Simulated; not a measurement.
# TiS3 (P2_1/m): a series of runs

The runs below take TiS3 through relaxation of cell and atoms, single point, with BLYP+D4, LDA.

All numbers are computed with an electronic-structure code; they aren't measurements. Logs are shortened: lines on timing, memory, paths and dates and some standing lists are left out, and cuts for length are marked.

### 1 The structure

It takes space group P2_1/m (No. 11, monoclinic). The conventional cell has a = 4.948 Å, b = 3.379 Å, c = 8.748 Å, α = 90.00°, β = 97.62°, γ = 90.00°. Around Ti (site symmetry m) lie 8 S at 2.44 to 2.64 Å. Around S (site symmetry m) lie 1 S at 2.12 Å. S (site symmetry m) is surrounded by 4 Ti at 2.44 to 2.64 Å. S (site symmetry m) has 1 S at 2.12 Å as nearest neighbours.

### 2 Relaxation of cell and atoms, BLYP+D4

input.yaml reads:

```yaml
crystal:
  lattice:
    - [4.9476, 0.0, 0.0]
    - [0.0, 3.3787, 0.0]
    - [-1.159538379, 0.0, 8.6707107643]
  atoms:
    - { symbol: Ti, position: [0.7128, 0.75, 0.849] }
    - { symbol: Ti, position: [0.2872, 0.25, 0.151] }
    - { symbol: S, position: [0.1117, 0.75, 0.327] }
    - { symbol: S, position: [0.8883, 0.25, 0.673] }
    - { symbol: S, position: [0.2399, 0.75, 0.9486] }
    - { symbol: S, position: [0.7601, 0.25, 0.0514] }
    - { symbol: S, position: [0.5386, 0.75, 0.3236] }
    - { symbol: S, position: [0.4614, 0.25, 0.6764] }
hamiltonian:
  xc: blyp
  pseudopotentials: { kind: paw }
  dispersion: d4
kpoints:
  mp_grid: { grid: [5, 6, 3] }
scf:
  occupations: { method: fermi_dirac, width: 0.05 }
output:
  forces: true
  stress: true
  eigenvalues: true
relax:
  f_tol: 0.01
  max_steps: 40
  cell: { stress_tol: 0.05 }
```

Potentials or basis: built-in PAW.

On the command line:

```sh
> dft run input.yaml --threads 4 --pin off --max-ram 11264MiB --backend cpu --events-out ev --progress --plain --runs-dir out
```

Log:

```text
Warning: RAYON_NUM_THREADS=4 ignored (pool sized by the plan → 4); use --threads N
Engine: dft, aarch64-unknown-linux-gnu
Pseudopotentials: kind: paw
Pseudopotential: Ti, paw, valence charge 12, recommended cutoff 420 eV (normal), Ti.paw
Pseudopotential: S, paw, valence charge 6, recommended cutoff 420 eV (normal), S.paw
Functional definition: BLYP
  parameter beta = 0.0042
  parameter a = 0.04918
  parameter b = 0.132
  parameter c = 0.2533
  parameter d = 0.349
  exchange = b88_x(beta = beta)
  correlation = lyp_c(a = a, b = b, c = c, d = d)
Crystal: 8 atoms, lattice volume = 144.944 Å³
Basis set: ecut = 420 eV, 2841 PW (Γ), exchange–correlation on 72×48×120 points (8 copies of the dense FFT grid, shifted against one another)
Bands: 38, of which v1, the nominal top of the filled ones, is band 30 counted from 1 (29 counted from 0)
Symmetry: 4 space group operations
Space group: P21/m (ITA 11), of the structure as read, at distance tolerance 5.3e-5 Å
k-points: 32 of 90
Non-local potential: Ti, projectors of the file, l = 0: 3, l = 1: 2, l = 2: 3, l = 3: 1
Non-local potential: S, projectors of the file, l = 0: 2, l = 1: 2, l = 2: 2
PAW form: soft (Blöchl's): semilocal exchange-correlation on the pseudo side does not see the compensation charge
PAW frozen core: Ti, regenerated for the run's functional, and the local potential with it (the file was generated under x = pbe(κ = 0.804, μ = 0.2195149727645171), c = pbe(β = 0.06672455060314922))
PAW frozen core: S, regenerated for the run's functional, and the local potential with it (the file was generated under x = pbe(κ = 0.804, μ = 0.2195149727645171), c = pbe(β = 0.06672455060314922))
PAW one-centre angular grid: Ti, 590 points (default); XC on 64 Gauss nodes
PAW one-centre angular grid: S, 110 points (default); XC on 64 Gauss nodes
Initial density: superposition of atomic densities (neutral atoms: chi_scale 0, normalization atom), corrected by the library's trained network
Initial wavefunctions: pseudopotential atomic-orbital guess
Functional: x = b88, c = lyp
SCF iter   1: F=—  HF=-10463.780811 eV  |F-HF|=—  |Δ(HF+E_count)|=         —  Δρ=1.12e-2  dr2=2.27e-1  ethr=1.77e-3  ⟨swp⟩=6.0  Hψ=5165  notcnv=0  defer=1
preconditioner: auto → Resta (q_TF=auto, 2.355 Å⁻¹)  ε∞=8.1  [insulator: Δε(μ)=0.494 eV  Ē_g=7.666 eV  σ=0.050 eV  W_gap=0.98  n_scr=30 (ndim 8)  ℏωp=20.5 eV  f_vac=0.002  D(μ)=0.02/eV (n_scr^D=0)  ε∞_Penn≈8.1]
SCF iter   2: F=—  HF=-10463.726590 eV  |F-HF|=—  |Δ(HF+E_count)|=   5.42e-2  Δρ=5.59e-3  dr2=5.89e-2  ethr=3.78e-4  ⟨swp⟩=3.0  Hψ=2311  notcnv=0  defer=51
SCF iter   3: F=—  HF=-10463.712600 eV  |F-HF|=—  |Δ(HF+E_count)|=   1.40e-2  Δρ=7.86e-4  dr2=1.02e-3  ethr=9.81e-5  ⟨swp⟩=2.0  Hψ=2010  notcnv=0  defer=51
SCF iter   4: F=—  HF=-10463.712775 eV  |F-HF|=—  |Δ(HF+E_count)|=   1.75e-4  Δρ=1.67e-4  dr2=3.05e-5  ethr=1.69e-6  ⟨swp⟩=2.0  Hψ=1879  notcnv=0  defer=51
SCF iter   5: F=—  HF=-10463.713060 eV  |F-HF|=—  |Δ(HF+E_count)|=   2.84e-4  Δρ=3.59e-5  dr2=1.84e-6  ethr=5.09e-8  ⟨swp⟩=2.1  Hψ=2040  notcnv=0  defer=51
SCF iter   6: F=—  HF=-10463.713060 eV  |F-HF|=—  |Δ(HF+E_count)|=   9.46e-7  Δρ=9.99e-6  dr2=1.45e-7  ethr=3.07e-9  ⟨swp⟩=2.0  Hψ=2055  notcnv=0  defer=51
SCF iter   7: F=-10463.713061 eV  HF=-10463.713061 eV  |F-HF|=3.09e-9  |Δ(HF+E_count)|=   5.60e-8  Δρ=3.07e-6  dr2=1.48e-8  ethr=1.67e-10  ⟨swp⟩=8.2  Hψ=4820  notcnv=0
SCF 1 converged in 7 iterations: F = -10463.713061 eV  dr2 = 1.48e-8
relax step   1: F+E_penalty+E_count = -10463.71306052 eV  Δ(F+E_penalty+E_count) = +0.000e0 eV  max|allowed force component| = 8.010e-1 eV/Å  Δτ_max = 0.0000 Å  P = +1.240 GPa  Ω = 144.944 Å³  (7 SCF iters, dr2 threshold 1.00e-7 eV, accepted)
Crystal: 8 atoms, lattice volume = 145.461 Å³
Basis set: ecut = 420 eV, 2865 PW (Γ), exchange–correlation on 72×48×120 points (8 copies of the dense FFT grid, shifted against one another)
Initial density: handed on by an earlier stage of this run
Initial wavefunctions: those handed on with the density
[... 64 lines left out ...]
Initial wavefunctions: pseudopotential atomic-orbital guess (no wavefunctions were taken with the density)
iter 1 solved again at ethr=8.67e-8 eV; its pass at ethr=3.10e-3 eV (dr2=5.20e-5 eV) is discarded
SCF iter   1: F=—  HF=-10463.806077 eV  |F-HF|=—  |Δ(HF+E_count)|=         —  Δρ=8.97e-5  dr2=2.81e-7  ethr=8.67e-8  ⟨swp⟩=3.0  Hψ=8325  notcnv=0
preconditioner: auto → Resta (q_TF=auto, 2.348 Å⁻¹)  ε∞=8.0  [insulator: Δε(μ)=0.390 eV  Ē_g=7.666 eV  σ=0.050 eV  W_gap=0.96  n_scr=34 (ndim 8)  ℏωp=20.3 eV  f_vac=0.005  D(μ)=0.05/eV (n_scr^D=0)  ε∞_Penn≈8.0]
SCF iter   2: F=—  HF=-10463.806573 eV  |F-HF|=—  |Δ(HF+E_count)|=   4.96e-4  Δρ=4.55e-5  dr2=8.31e-8  ethr=4.68e-10  ⟨swp⟩=2.0  Hψ=1930  notcnv=0
SCF iter   3: F=—  HF=-10463.806635 eV  |F-HF|=—  |Δ(HF+E_count)|=   6.19e-5  Δρ=1.83e-6  dr2=1.47e-9  ethr=1.38e-10  ⟨swp⟩=2.0  Hψ=1908  notcnv=0
SCF iter   4: F=—  HF=-10463.806635 eV  |F-HF|=—  |Δ(HF+E_count)|=   6.06e-8  Δρ=4.16e-7  dr2=8.66e-11  ethr=2.45e-12  ⟨swp⟩=2.0  Hψ=1772  notcnv=0
iter 5 did not close the SCF: its close was put off for the readings that it lacked (scf_convergence_deferred on its scf_iter line)
SCF iter   5: F=-10463.806635 eV  HF=-10463.806635 eV  |F-HF|=1.64e-11  |Δ(HF+E_count)|=  4.86e-10  Δρ=8.76e-8  dr2=3.96e-12  ethr=1.00e-12  ⟨swp⟩=1.2  Hψ=1222  notcnv=0
SCF iter   6: F=-10463.806635 eV  HF=-10463.806635 eV  |F-HF|=3.64e-12  |Δ(HF+E_count)|=  1.64e-11  Δρ=1.16e-8  dr2=1.50e-13  ethr=1.00e-12  ⟨swp⟩=2.7  Hψ=3568  notcnv=0
SCF 7 converged in 6 iterations: F = -10463.806635 eV  dr2 = 1.50e-13
relax step   7: F+E_penalty+E_count = -10463.80663466 eV  Δ(F+E_penalty+E_count) = -3.266e-4 eV  max|allowed force component| = 3.814e-3 eV/Å  Δτ_max = 0.0000 Å  P = +0.006 GPa  Ω = 147.699 Å³  stress off target by 1.78e-2 GPa  SCF on the basis re-selected at this cell (its energy is not comparable with the rows above)  (6 SCF iters)
basis re-selected at this cell: Δ(F+E_penalty+E_count) = -3.266e-4 eV, ΔP = +0.004 GPa vs the last step (what re-selecting the basis moved, of the pressure what is left beyond the Pulay correction that the steps carried, after the strain that the cell walked since its last selection, with what the two solves' SCF thresholds leave and, on support functions, any second-order correction that the steps lacked; it is no measure of the basis error at this ecutwfc). This SCF's stress stands 1.78e-2 GPa from its target on what of the cell is left free (relax.cell.stress_tol is 5.00e-2 GPa) and its largest allowed force component is 3.81e-3 eV/Å (relax.f_tol is 1.00e-2 eV/Å): within both
SCF converged after 6 iterations
Free energy (F): -10463.806635 eV
Harris-Foulkes:  -10463.806635 eV  (|F-HF|=3.64e-12)
Internal energy: -10463.805990 eV  (E = F + TS)
E sigma→0 (E₀):  -10463.806312 eV
Entropy (-TS):   -0.000645 eV (-0.081 meV/atom)
Fermi energy:    8.503440 eV
--- Per-component energies (eV) ---
  E_band       = -379.234816
  E_kinetic    = 1193.917827
  E_local      = -3554.555096  (includes V_loc(G=0)·N_el)
  E_nonlocal   = 190.470331
  E_hartree    = 1458.567409
  E_xc         = -771.792505
  E_vxc        = -755.900898  (∫ρ·V_xc dr)
  E_paw        = -5745.426155  (= ΣΔE_a)
  E_vpaw       = -370.302025  (= ΣTr[D̂ρ^β])
  E_aug_tail   = 0.000233  (compensation charges beyond the density's cutoff)
  E_ewald      = -3230.164226
  E_disp       = -4.964348  (pairwise vdW)
  E_core_change = 0.140541  (= ΣΔE_core)
  E_smearing   = -0.000645  (= −TS)
  E_closure    = 0.000000  (closes the sum)
  Σ components = -10463.806635   (vs F -10463.806635, Δ=0.00e0)
--- Forces (eV/Å), atoms counted from 1 ---
  atom   1  Ti    -0.00018001    -0.00000000     0.00381383
  atom   2  Ti     0.00018001     0.00000000    -0.00381383
  atom   3  S      0.00061303    -0.00000000     0.00060018
  atom   4  S     -0.00061303     0.00000000    -0.00060018
  atom   5  S      0.00018641    -0.00000000     0.00107724
  atom   6  S     -0.00018641     0.00000000    -0.00107724
  atom   7  S     -0.00084904     0.00000000     0.00044923
  atom   8  S      0.00084904    -0.00000000    -0.00044923
  max |Σ_I F_I| component: 0.00e0 eV/Å
--- Stress (GPa, compression-positive) ---
        0.003662      -0.000000       0.002074
       -0.000000       0.017779      -0.000000
        0.002074      -0.000000      -0.001993
  P = ⅓ Tr σ = 0.0065 GPa (0.065 kbar)
--- Band table (eV; the first three rows and the last of 32) ---
  k-point 0: bands = ["-48.8157", "-48.8146", "-25.2257", "-25.2129", "-25.1692", "-25.1661", "-24.9864", "-24.9776", "-7.3696", "-7.0000", "-4.8073", "-3.1676", "-2.2440", "-2.1861", "1.9004", "2.2443", "3.4143", "3.4324", "3.5667", "4.8378", "4.9955", "5.7728", "6.1797", "7.0541", "7.3612", "7.4505", "7.6809", "7.8075", "8.1915", "8.3059", "8.7949", "9.0192", "10.3708", "10.5145", "10.8281", "10.8574", "11.0619", "11.1050"]
  k-point 1: bands = ["-48.8157", "-48.8146", "-25.2257", "-25.2129", "-25.1692", "-25.1661", "-24.9864", "-24.9776", "-7.3142", "-7.0729", "-4.7788", "-3.1667", "-2.2411", "-2.1890", "2.0008", "2.2322", "2.6006", "3.5103", "4.4607", "4.8127", "5.0130", "5.8504", "6.2192", "6.7982", "7.1441", "7.5070", "7.6915", "7.7946", "8.1219", "8.2819", "8.6963", "9.1453", "10.3761", "10.4825", "10.8518", "10.8632", "11.0085", "11.0498"]
  k-point 2: bands = ["-48.8141", "-48.8132", "-25.2206", "-25.2107", "-25.1909", "-25.1894", "-24.9835", "-24.9759", "-7.2332", "-6.9165", "-4.6589", "-3.1500", "-2.1413", "-2.0893", "2.0367", "2.2438", "3.4783", "3.5215", "3.7445", "4.3570", "4.7360", "5.5451", "5.6654", "6.9393", "7.1085", "7.1414", "7.2328", "7.3044", "7.4021", "7.8744", "9.3425", "9.5238", "10.3639", "10.5582", "10.6905", "10.7058", "10.9227", "11.0143"]
  k-point 31: bands = ["-48.8091", "-48.8091", "-25.2595", "-25.2595", "-25.2022", "-25.2022", "-24.9741", "-24.9741", "-6.5267", "-6.5267", "-3.5466", "-3.5466", "-2.7470", "-2.7470", "2.7376", "2.7376", "3.7772", "3.7772", "4.6050", "4.6050", "4.7479", "4.7479", "4.9425", "4.9425", "6.3257", "6.3257", "6.5563", "6.5563", "6.9634", "6.9634", "9.7526", "9.7526", "10.1854", "10.1854", "10.2371", "10.2371", "11.2212", "11.2212"]
--- Relaxed structure (6 steps of the walk, 5 accepted, 1 SCFs on fresh bases) ---
  F+E_penalty+E_count = -10463.80663466 eV   max|allowed force component| = 3.814e-3 eV/Å   (the final SCF, on the basis selected at the relaxed cell)
  cell:  # Å, volume = 147.6991 Å³
    - [4.988386675292183, -3.007293224898535e-18, 0.02708728929409373]
    - [-2.053670793711027e-18, 3.4228173868283838, -4.028506966839514e-18]
    - [-1.121626596417554, -9.633500641753807e-18, 8.644263788582661]
  atoms:
    - { symbol: Ti, position: [0.7171769612484367, 0.7499999999999999, 0.8446047972457733] }
    - { symbol: Ti, position: [0.28282303875156317, 0.24999999999999997, 0.15539520275422666] }
    - { symbol: S, position: [0.1188957000253244, 0.7499999999999999, 0.33304936246026706] }
    - { symbol: S, position: [0.8811042999746755, 0.24999999999999997, 0.6669506375397329] }
    - { symbol: S, position: [0.2381839736084056, 0.7499999999999999, 0.9494516535196548] }
    - { symbol: S, position: [0.7618160263915946, 0.24999999999999997, 0.05054834648034515] }
    - { symbol: S, position: [0.5310263689801952, 0.7499999999999999, 0.3255798033970721] }
    - { symbol: S, position: [0.4689736310198047, 0.24999999999999997, 0.674420196602928] }
```

Wall time 21 s (4 threads of Arm Neoverse V2, shared host); peak memory 0.57 GiB.

What came out:

```
Free energy                            : -10463.8066 eV
Relaxed volume                         : 18.46 Å³/atom
Relaxed cell                           : a = 4.988 Å, b = 3.423 Å, c = 8.717 Å, α = 90.00°, β = 97.08°, γ = 90.00°
Space group after relaxing (to 0.05 Å) : P2_1/m (No. 11)
Energy gained by relaxing              : 11.7 meV/atom
Ionic steps                            : 6
Pressure after relaxing                : 0.0 GPa
Largest force after relaxing           : 0.004 eV/Å
Band gap on the k mesh                 : 0.39 eV, indirect (least direct gap 0.41 eV)
```

Forces in eV/Å, atoms in the order of the input:
```
Ti   0.000  0.000  0.004
Ti   0.000  0.000 -0.004
S    0.001  0.000  0.001
S   -0.001  0.000 -0.001
S    0.000  0.000  0.001
S    0.000  0.000 -0.001
S   -0.001  0.000  0.000
S    0.001  0.000  0.000
```

Step by step:
```
step  energy change (eV)  largest force (eV/Å)  volume (Å³)
   1              0.0000                0.8018       144.94
   2             -0.0721                0.2954       148.87
   3             -0.0896                0.1574       148.18
   4             -0.0931                0.0263       147.54
   5             -0.0932                0.0038       147.70
   6             -0.0936                0.0038       147.70
```

Final structure:
```
Ti S
1.0
     4.98839    0.00000    0.02709
     0.00000    3.42282    0.00000
    -1.12163    0.00000    8.64426
Ti S
2 6
Direct
  0.71718 0.75000 0.84460
  0.28282 0.25000 0.15540
  0.11890 0.75000 0.33305
  0.88110 0.25000 0.66695
  0.23818 0.75000 0.94945
  0.76182 0.25000 0.05055
  0.53103 0.75000 0.32558
  0.46897 0.25000 0.67442
```

Levels at points of the mesh, in eV from the valence-band top:
| k point | band 28 | band 29 | band 30 | band 31 | band 32 | band 33 |
| --- | --- | --- | --- | --- | --- | --- |
| (0.00, 0.00, 0.00) | -0.50 | -0.11 | 0.00 | 0.49 | 0.71 | 2.06 |
| (0.00, -0.50, 0.00) | -2.10 | -1.12 | -1.12 | 1.86 | 1.86 | 1.89 |

Caveat: odd divisions of the mesh miss points on the zone boundary, where band edges often lie, so the gap on the mesh can be too wide; the plane-wave basis is chosen anew once the cell has moved, so the energies of steps on either side of that aren't comparable; the PAW data sets come from PBE, with cores solved anew for the run's functional, which leaves a small shift of forces and pressure. A k mesh can miss the band edges.

### 3 Single point, LDA

Edit input.yaml of step 2 so:

```diff
@@ -15,5 +15,4 @@
 hamiltonian:
-  xc: blyp
+  xc: lda
   pseudopotentials: { kind: paw }
-  dispersion: d4
 kpoints:
@@ -26,5 +25 @@
   eigenvalues: true
-relax:
-  f_tol: 0.01
-  max_steps: 40
-  cell: { stress_tol: 0.05 }
```

Potentials or basis: built-in PAW.

On the command line:

```sh
> dft run input.yaml --threads 4 --pin off --max-ram 11264MiB --backend cpu --events-out ev --progress --plain --runs-dir out
```

It took 3 s on 4 threads of Arm Neoverse V2, shared host; peak memory 0.52 GiB.

The run converged. Its results:

```
Free energy            : -10126.3116 eV
Pressure               : -5.3 GPa
Largest force          : 1.235 eV/Å
Band gap on the k mesh : 0.20 eV, indirect (least direct gap 0.22 eV)
```

Forces in eV/Å, atoms in the order of the input:
```
Ti   0.190  0.000 -0.604
Ti  -0.190  0.000  0.604
S    1.161  0.000 -0.421
S   -1.161  0.000  0.421
S   -0.094  0.000  0.085
S    0.094  0.000 -0.085
S   -1.023  0.000 -0.292
S    1.023  0.000  0.292
```

Stress tensor (GPa, compression positive):
```
-8.52  0.00  0.48
 0.00 -3.93  0.00
 0.48  0.00 -3.47
```

Levels at points of the mesh, in eV from the valence-band top:
```
            k point  band 28  band 29  band 30  band 31  band 32  band 33
 (0.00, 0.00, 0.00)    -0.39    -0.06     0.00     0.31     0.60     2.16
(0.00, -0.50, 0.00)    -2.16    -1.13    -1.13     1.92     1.92     1.95
```

Caveat: odd divisions of the mesh miss points on the zone boundary, where band edges often lie, so the gap on the mesh can be too wide; the PAW data sets come from PBE, with cores solved anew for the run's functional, which leaves a small shift of forces and pressure; forces of over 1 eV/Å show positions far from the minimum, so gaps and moduli don't describe the material at rest.
